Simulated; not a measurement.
# TaCuN2 under changes of volume

One of the cells (12.377 Å³/atom); the others are scaled copies at fixed shape and fractional positions:

```
Ta Cu N
1.0
     1.56800    0.90529    5.81267
    -1.56800    0.90529    5.81267
     0.00000   -1.81057    5.81267
Ta Cu N
1 1 2
Direct
  0.50000 0.50000 0.50000
  0.00000 0.00000 0.00000
  0.88100 0.88100 0.88100
  0.11900 0.11900 0.11900
```

```yaml
Program: an electronic-structure code
Functional: r2SCAN
Potentials_or_basis: all-electron LAPW, scalar-relativistic
Cutoff: 415 eV (chosen from the basis error)
Basis_error_allowed: 0.002 eV/atom
k_mesh: 10 × 10 × 10
Occupations: fermi-dirac, width 0.05 eV
Spin: no spin polarisation
```

```csv
volume (Å³/atom),energy over the lowest point (meV/atom),pressure (GPa),gap on the mesh (eV),largest force (eV/Å)
11.634,199.41,40.4,1.31,8.147
11.881,142.63,33.2,1.31,7.634
12.129,96.48,26.7,1.32,7.150
12.377,59.98,20.7,1.32,6.693
12.624,?,?,?,?
12.872,12.50,10.4,1.32,5.854
13.119,0.00,5.9,1.33,5.468
```

Question: What does the run at 12.624 Å³/atom give?

Answer: Energy over the lowest point 32.25 meV/atom; pressure 15.3 GPa; gap on the mesh 1.32 eV; largest force 6.262 eV/Å.

Worked out: A Birch-Murnaghan fit of order 3 (a polynomial in V^(-2/3)) to the other rows has its minimum at 13.50 Å³/atom, just outside them, with B0 = V·E''(V) = 198 GPa and B' = 4.3 at fixed shape and positions, which overstates the stiffness. It gives 32.33 meV/atom at 12.624 Å³/atom, against the run's 32.25, and -dE/dV = 15.3 GPa, against 15.3. A straight line through the other rows of the gap, of slope 0.146 eV per unit of ln V, gives 1.32 eV, against the run's 1.32.

Energies are extrapolated to zero smearing.

Caveats: spin-orbit coupling is left out, which moves the levels of the heavy elements; forces of over 1 eV/Å show positions far from the minimum, so gaps and moduli don't describe the material at rest.

A mesh can miss the band edges.

Timing: 7 timed runs behind this (r2SCAN single point; inputs of 4 atoms) took 53 to 61 s of wall time each (median 56 s), on 2 threads of Intel Xeon Platinum 8488C (Sapphire Rapids). Launch command: `dft run input.yaml --threads 2 --pin off --max-ram 6144MiB --backend cpu --events-out ev --progress --plain --runs-dir out`. The hosts were shared with other jobs. The program was a development build.
